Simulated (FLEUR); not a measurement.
# CsH (Pm-3m) in FLEUR: a series of runs

The runs below take CsH through equation of state, with PBE.

Everything below comes from runs of FLEUR MaX-R8.1 (later development tree). Logs are shortened: lines on timing, memory, paths and dates and some standing lists are left out, and cuts for length are marked.

### Step 1. The crystal as given

Symmetry: Pm-3m, No. 221, cubic system. The conventional cell has a = 3.818 Å, b = 3.818 Å, c = 3.818 Å, α = 90.00°, β = 90.00°, γ = 90.00°. Cs (site symmetry m-3m) has 8 H at 3.31 Å as nearest neighbours. H (site symmetry m-3m) is surrounded by 8 Cs at 3.31 Å.

The cell comes from a database or a generator and needn't be the stable form of this composition.

### Step 2. Equation of state, PBE, 26.17 Å³/atom (volume scaled by 0.94)

inp.xml

```xml
<?xml version="1.0" encoding="UTF-8" standalone="no"?>
<fleurInput fleurInputVersion="0.39">
   <comment>
      CsH                                                                                                 
   </comment>
   <calculationSetup>
      <cutoffs Kmax="3.8" Gmax="11.8" GmaxXC="11.8" numbands="0"/>
      <scfLoop itmax="60" minDistance="0.00001" maxIterBroyd="15" imix="Anderson" alpha="0.05" precondParam="0.0" spinf="2.0" sdNocoIR="T"/>
      <coreElectrons ctail="T" frcor="F" kcrel="0" coretail_lmax="0"/>
      <xcFunctional name="pbe" relativisticCorrections="F"/>
      <magnetism jspins="1"/>
      <soc l_soc="F" theta="0.0" phi="0.0" spav="F"/>
      <expertModes spex="0" secvar="F"/>
      <geometryOptimization l_f="F" forcealpha="1.0" forcemix="BFGS" epsdisp="0.0005" epsforce="0.0002"/>
      <ldaU l_linMix="F" mixParam="0.05" spinf="1.0"/>
   </calculationSetup>
   <cell>
      <bzIntegration valenceElectrons="20.0" mode="hist" fermiSmearingEnergy="0.00183747">
         <kPointListSelection listName="default-1"/>
         <!-- k-points included here -->
         <xi:include xmlns:xi="http://www.w3.org/2001/XInclude" href="kpts.xml"> </xi:include>
      </bzIntegration>
      <!-- symmetry operations included here -->
      <xi:include xmlns:xi="http://www.w3.org/2001/XInclude" href="sym.xml"> </xi:include>
      <bulkLattice scale="0.9795861087">
         <bravaisMatrix>
            <row-1>    7.2157463724337436     0.0000000000000000     0.0000000000000000</row-1>
            <row-2>    0.0000000000000000     7.2157463724337436     0.0000000000000000</row-2>
            <row-3>    0.0000000000000000     0.0000000000000000     7.2157463724337436</row-3>
         </bravaisMatrix>
      </bulkLattice>
   </cell>
   <atomSpecies>
      <species name="Cesium (Cs)" element="Cs" atomicNumber="55">
         <mtSphere radius="2.66" gridPoints="879" logIncrement="0.015"/>
         <atomicCutoffs lmax="11" lnonsphr="8"/>
         <electronConfig flipSpins="F">
            <coreConfig>(1s1/2) (2s1/2) (2p1/2) (2p3/2) (3s1/2) (3p1/2) (3p3/2) (4s1/2) (3d3/2) (3d5/2) (4p1/2) (4p3/2)</coreConfig>
            <valenceConfig>(5s1/2) (4d3/2) (4d5/2) (5p1/2) (5p3/2) (6s1/2)</valenceConfig>
            <stateOccupation state="(6s1/2)" spinUp="0.500000" spinDown="0.500000"/>
         </electronConfig>
         <energyParameters s="6" p="5" d="4" f="4"/>
         <lo type="SCLO" l="0" n="5" eDeriv="0"/>
         <lo type="HELO" l="1" n="6" eDeriv="0"/>
         <lo type="HELO" l="1" n="6" eDeriv="1"/>
         <lo type="HELO" l="2" n="5" eDeriv="0"/>
         <lo type="HELO" l="2" n="5" eDeriv="1"/>
         <lo type="SCLO" l="3" n="4" eDeriv="2"/>
      </species>
      <species name="Hydrogen (H)" element="H" atomicNumber="1">
         <mtSphere radius="2.66" gridPoints="879" logIncrement="0.01"/>
         <atomicCutoffs lmax="11" lnonsphr="8"/>
         <electronConfig flipSpins="F">
            <coreConfig></coreConfig>
            <valenceConfig>(1s1/2)</valenceConfig>
            <stateOccupation state="(1s1/2)" spinUp="0.500000" spinDown="0.500000"/>
         </electronConfig>
         <energyParameters s="1" p="2" d="3" f="4"/>
         <lo type="SCLO" l="0" n="1" eDeriv="2"/>
         <lo type="SCLO" l="1" n="2" eDeriv="2"/>
      </species>
   </atomSpecies>
   <atomGroups>
      <atomGroup species="Cesium (Cs)">
         <relPos label="                   1">.0000000000 .0000000000 .0000000000</relPos>
         <force calculate="T" relaxXYZ="TTT"/>
      </atomGroup>
      <atomGroup species="Hydrogen (H)">
         <relPos label="                   2">1.000/2.000 1.000/2.000 1.000/2.000</relPos>
         <force calculate="T" relaxXYZ="TTT"/>
      </atomGroup>
   </atomGroups>
   <output dos="F" band="F" slice="F">
      <checks vchk="F" cdinf="F"/>
      <bandDOS minEnergy="-.5*Htr" maxEnergy="0.5*Htr" sigma="0.015" storeEVData="T"/>
      <vacuumDOS vacdos="F" integ="F" star="F" nstars="0" locx1="0.0" locy1="0.0" locx2="0.0" locy2="0.0" nstm="0" tworkf="0.0"/>
      <unfoldingBand unfoldBand="F" supercellX="1" supercellY="1" supercellZ="1"/>
      <plotting iplot="0" polar="F">
         <plot TwoD="T" vec1="  1.0  0.0  0.0" vec2="  0.0  1.0  0.0" vec3="  0.0  0.0  1.0" zero="  0.0  0.0  0.0" file="plot"/>
      </plotting>
      <chargeDensitySlicing numkpt="0" minEigenval="0.0" maxEigenval="0.0" nnne="0" pallst="F"/>
      <specialOutput eonly="F"/>
      <moessbauerParams electricFieldGradient="T" isomerShift="T" coreHyperfine="T" valenceHyperfine="T"/>
      <magneticCircularDichroism mcd="F" energyLo="-10.0" energyUp="0.0"/>
   </output>
  <!-- We include the file relax.xml here to enable relaxations (see documentation) -->
  <xi:include xmlns:xi="http://www.w3.org/2001/XInclude" href="relax.xml"> <xi:fallback/> </xi:include>
</fleurInput>
```

Potentials or basis: all-electron, FLAPW.

On the command line:

```
$ inpgen -f crystal.txt -profile fastHighL
$ # inp.xml edited to the form shown
$ fleur_MPI
```

The program printed:

```text
Welcome to FLEUR        (www.flapw.de)
      MaX-Release 8.1          (www.max-centre.eu)

 ========== k-point set info ==========
 Selected k-point list: default-1
 k-point list type: mesh
 7 x 7 x 7
 Number of k points: 20

 ------------Calculation Setup---------------------------
 Number of MPI-tasks      :            1
 Number of PE/node        :            1
 Number of OMP-threads    :            1
 Most efficient MPI parallelization for:
           1           2           4           5          10          20
 Additional eigenvalue parallelization possible
 Number of basis functions:          425
 Approximate size of matrices (H+S) per k-point:         0.003 GB
 --------------------------------------------------------
Nuclear radius smaller than smallest radial mesh point for atom type 2 -- skipping its core isomer shift
Nuclear radius smaller than smallest radial mesh point for atom type 2 -- skipping its isomer shift
 Iteration:     1   Distance:       7.86275563 me/bohr^3
Nuclear radius smaller than smallest radial mesh point for atom type 2 -- skipping its core isomer shift
Nuclear radius smaller than smallest radial mesh point for atom type 2 -- skipping its isomer shift
 Iteration:     2   Distance:       7.15613959 me/bohr^3
Nuclear radius smaller than smallest radial mesh point for atom type 2 -- skipping its core isomer shift
Nuclear radius smaller than smallest radial mesh point for atom type 2 -- skipping its isomer shift
 Iteration:     3   Distance:       1.41603549 me/bohr^3
Nuclear radius smaller than smallest radial mesh point for atom type 2 -- skipping its core isomer shift
Nuclear radius smaller than smallest radial mesh point for atom type 2 -- skipping its isomer shift
 Iteration:     4   Distance:       1.52644971 me/bohr^3
Nuclear radius smaller than smallest radial mesh point for atom type 2 -- skipping its core isomer shift
Nuclear radius smaller than smallest radial mesh point for atom type 2 -- skipping its isomer shift
 Iteration:     5   Distance:       0.53870426 me/bohr^3
Nuclear radius smaller than smallest radial mesh point for atom type 2 -- skipping its core isomer shift
Nuclear radius smaller than smallest radial mesh point for atom type 2 -- skipping its isomer shift
 Iteration:     6   Distance:       0.29061149 me/bohr^3
Nuclear radius smaller than smallest radial mesh point for atom type 2 -- skipping its core isomer shift
Nuclear radius smaller than smallest radial mesh point for atom type 2 -- skipping its isomer shift
 Iteration:     7   Distance:       0.07474596 me/bohr^3
Nuclear radius smaller than smallest radial mesh point for atom type 2 -- skipping its core isomer shift
Nuclear radius smaller than smallest radial mesh point for atom type 2 -- skipping its isomer shift
 Iteration:     8   Distance:       0.02454431 me/bohr^3
Nuclear radius smaller than smallest radial mesh point for atom type 2 -- skipping its core isomer shift
Nuclear radius smaller than smallest radial mesh point for atom type 2 -- skipping its isomer shift
 Iteration:     9   Distance:       0.01190539 me/bohr^3
Nuclear radius smaller than smallest radial mesh point for atom type 2 -- skipping its core isomer shift
Nuclear radius smaller than smallest radial mesh point for atom type 2 -- skipping its isomer shift
 Iteration:    10   Distance:       0.00134929 me/bohr^3
Nuclear radius smaller than smallest radial mesh point for atom type 2 -- skipping its core isomer shift
Nuclear radius smaller than smallest radial mesh point for atom type 2 -- skipping its isomer shift
 Iteration:    11   Distance:       0.00198959 me/bohr^3
Nuclear radius smaller than smallest radial mesh point for atom type 2 -- skipping its core isomer shift
Nuclear radius smaller than smallest radial mesh point for atom type 2 -- skipping its isomer shift
 Iteration:    12   Distance:       0.00029281 me/bohr^3
Nuclear radius smaller than smallest radial mesh point for atom type 2 -- skipping its core isomer shift
Nuclear radius smaller than smallest radial mesh point for atom type 2 -- skipping its isomer shift
 Iteration:    13   Distance:       0.00025593 me/bohr^3
Nuclear radius smaller than smallest radial mesh point for atom type 2 -- skipping its core isomer shift
Nuclear radius smaller than smallest radial mesh point for atom type 2 -- skipping its isomer shift
 Iteration:    14   Distance:       0.00001811 me/bohr^3
Nuclear radius smaller than smallest radial mesh point for atom type 2 -- skipping its core isomer shift
Nuclear radius smaller than smallest radial mesh point for atom type 2 -- skipping its isomer shift
 Iteration:    15   Distance:       0.00000185 me/bohr^3

 ********************************************************************
 Run finished successfully
 Stop message:
   all done
 ********************************************************************
```

Wall time 18 s (1 thread of AMD EPYC 9R14 (Zen 4), shared host); peak memory 0.08 GiB.

Results:

```
Free energy                                           : -212000.5606 eV
Band gap on the k mesh                                : 3.20 eV, direct
Valence electrons inside the program's atomic spheres : Cs 16.76; H 1.53 (radii Cs 2.66, H 2.66 bohr)
```

Caveat: spin-orbit coupling is left out, which moves the levels of the heavy elements; an odd mesh through Γ misses points on the zone boundary, where band edges often lie.

### Step 3. Equation of state, PBE, 26.72 Å³/atom (volume scaled by 0.96)

inp.xml, as its differences from that of step 2:

```diff
@@ -24,3 +24,3 @@
       <xi:include xmlns:xi="http://www.w3.org/2001/XInclude" href="sym.xml"> </xi:include>
-      <bulkLattice scale="0.9795861087">
+      <bulkLattice scale="0.9864848297">
          <bravaisMatrix>
```

Potentials or basis: all-electron, FLAPW.

On the command line:

```
$ inpgen -f crystal.txt -profile fastHighL
$ # inp.xml edited to the form shown
$ fleur_MPI
```

It took 18 s on 1 thread of AMD EPYC 9R14 (Zen 4), shared host; peak memory 0.08 GiB.

The run converged. Its results:

* Free energy: -212000.5685 eV
* Band gap on the k mesh: 3.19 eV, indirect (least direct gap 3.20 eV)
* Valence electrons inside the program's atomic spheres: Cs 16.75; H 1.52 (radii Cs 2.66, H 2.66 bohr)

Caveat: spin-orbit coupling is left out, which moves the levels of the heavy elements; an odd mesh through Γ misses points on the zone boundary, where band edges often lie.

### Step 4. Equation of state, PBE, 27.28 Å³/atom (volume scaled by 0.98)

inp.xml, as its differences from that of step 3:

```diff
@@ -24,3 +24,3 @@
       <xi:include xmlns:xi="http://www.w3.org/2001/XInclude" href="sym.xml"> </xi:include>
-      <bulkLattice scale="0.9864848297">
+      <bulkLattice scale="0.9932883884">
          <bravaisMatrix>
```

On the command line:

```
$ inpgen -f crystal.txt -profile fastHighL
$ # inp.xml edited to the form shown
$ fleur_MPI
```

Wall time 17 s (1 thread of AMD EPYC 9R14 (Zen 4), shared host); peak memory 0.08 GiB.

It converged, with:

```
Free energy                                           : -212000.5741 eV
Band gap on the k mesh                                : 3.13 eV, indirect (least direct gap 3.20 eV)
Valence electrons inside the program's atomic spheres : Cs 16.75; H 1.51 (radii Cs 2.66, H 2.66 bohr)
```

Caveat: spin-orbit coupling is left out, which moves the levels of the heavy elements; an odd mesh through Γ misses points on the zone boundary, where band edges often lie.

### Step 5. Equation of state, PBE, 27.84 Å³/atom

inp.xml, as its differences from that of step 4:

```diff
@@ -24,3 +24,3 @@
       <xi:include xmlns:xi="http://www.w3.org/2001/XInclude" href="sym.xml"> </xi:include>
-      <bulkLattice scale="0.9932883884">
+      <bulkLattice scale="1.0000000000">
          <bravaisMatrix>
```

On the command line:

```
$ inpgen -f crystal.txt -profile fastHighL
$ # inp.xml edited to the form shown
$ fleur_MPI
```

It took 18 s on 1 thread of AMD EPYC 9R14 (Zen 4), shared host; peak memory 0.08 GiB.

It converged, with:

| Property | Result |
| --- | --- |
| Free energy | -212000.5776 eV |
| Band gap on the k mesh | 3.08 eV, indirect (least direct gap 3.18 eV) |
| Valence electrons inside the program's atomic spheres | Cs 16.75; H 1.50 (radii Cs 2.66, H 2.66 bohr) |

Caveat: spin-orbit coupling is left out, which moves the levels of the heavy elements; an odd mesh through Γ misses points on the zone boundary, where band edges often lie.

### Step 6. Equation of state, PBE, 28.39 Å³/atom (volume scaled by 1.02)

inp.xml, as its differences from that of step 5:

```diff
@@ -24,3 +24,3 @@
       <xi:include xmlns:xi="http://www.w3.org/2001/XInclude" href="sym.xml"> </xi:include>
-      <bulkLattice scale="1.0000000000">
+      <bulkLattice scale="1.0066227096">
          <bravaisMatrix>
```

Potentials or basis: all-electron, FLAPW.

On the command line:

```
$ inpgen -f crystal.txt -profile fastHighL
$ # inp.xml edited to the form shown
$ fleur_MPI
```

Wall time 18 s (1 thread of AMD EPYC 9R14 (Zen 4), shared host); peak memory 0.08 GiB.

Results (log left out):

```yaml
Free_energy: -212000.5793 eV
Band_gap_on_the_k_mesh: 3.02 eV, indirect (least direct gap 3.16 eV)
Valence_electrons_inside_the_program's_atomic_spheres: Cs 16.74; H 1.49 (radii Cs 2.66, H 2.66 bohr)
```

Caveat: spin-orbit coupling is left out, which moves the levels of the heavy elements; an odd mesh through Γ misses points on the zone boundary, where band edges often lie.

### Step 7. Equation of state, PBE, 28.95 Å³/atom (volume scaled by 1.04)

inp.xml, as its differences from that of step 6:

```diff
@@ -24,3 +24,3 @@
       <xi:include xmlns:xi="http://www.w3.org/2001/XInclude" href="sym.xml"> </xi:include>
-      <bulkLattice scale="1.0066227096">
+      <bulkLattice scale="1.0131594038">
          <bravaisMatrix>
```

On the command line:

```
$ inpgen -f crystal.txt -profile fastHighL
$ # inp.xml edited to the form shown
$ fleur_MPI
```

Run time: 18 s. Hardware: 1 thread of AMD EPYC 9R14 (Zen 4), shared host; peak memory 0.08 GiB.

The run converged. Its results:

| Item | Value |
| --- | --- |
| Free energy | -212000.5793 eV |
| Band gap on the k mesh | 2.97 eV, indirect (least direct gap 3.14 eV) |
| Valence electrons inside the program's atomic spheres | Cs 16.74; H 1.48 (radii Cs 2.66, H 2.66 bohr) |

Caveat: spin-orbit coupling is left out, which moves the levels of the heavy elements; an odd mesh through Γ misses points on the zone boundary, where band edges often lie.

### Step 8. Equation of state, PBE, 29.51 Å³/atom (volume scaled by 1.06)

inp.xml, as its differences from that of step 7:

```diff
@@ -24,3 +24,3 @@
       <xi:include xmlns:xi="http://www.w3.org/2001/XInclude" href="sym.xml"> </xi:include>
-      <bulkLattice scale="1.0131594038">
+      <bulkLattice scale="1.0196128224">
          <bravaisMatrix>
```

On the command line:

```
$ inpgen -f crystal.txt -profile fastHighL
$ # inp.xml edited to the form shown
$ fleur_MPI
```

Wall time 18 s (1 thread of AMD EPYC 9R14 (Zen 4), shared host); peak memory 0.08 GiB.

The run converged. Its results:

```yaml
Free_energy: -212000.5778 eV
Band_gap_on_the_k_mesh: 2.92 eV, indirect (least direct gap 3.11 eV)
Valence_electrons_inside_the_program's_atomic_spheres: Cs 16.74; H 1.47 (radii Cs 2.66, H 2.66 bohr)
```

Caveat: spin-orbit coupling is left out, which moves the levels of the heavy elements; an odd mesh through Γ misses points on the zone boundary, where band edges often lie.

### Step 9. Equation of state, PBE

Potentials or basis: all-electron, FLAPW.

This step only gathers the single runs of the series.

Results:

```
Equilibrium volume                      : 28.67 Å³/atom
Bulk modulus                            : 11.7 GPa
Pressure derivative of the bulk modulus : 4.5
```

Energy against volume, from the lowest point:
```tsv
volume (Å³/atom)	energy (meV/atom)
26.166	9.34
26.723	5.39
27.280	2.61
27.837	0.83
28.393	0.00
28.950	0.01
29.507	0.75
```

The run has no spin-orbit coupling, so splittings on Cs are missing.
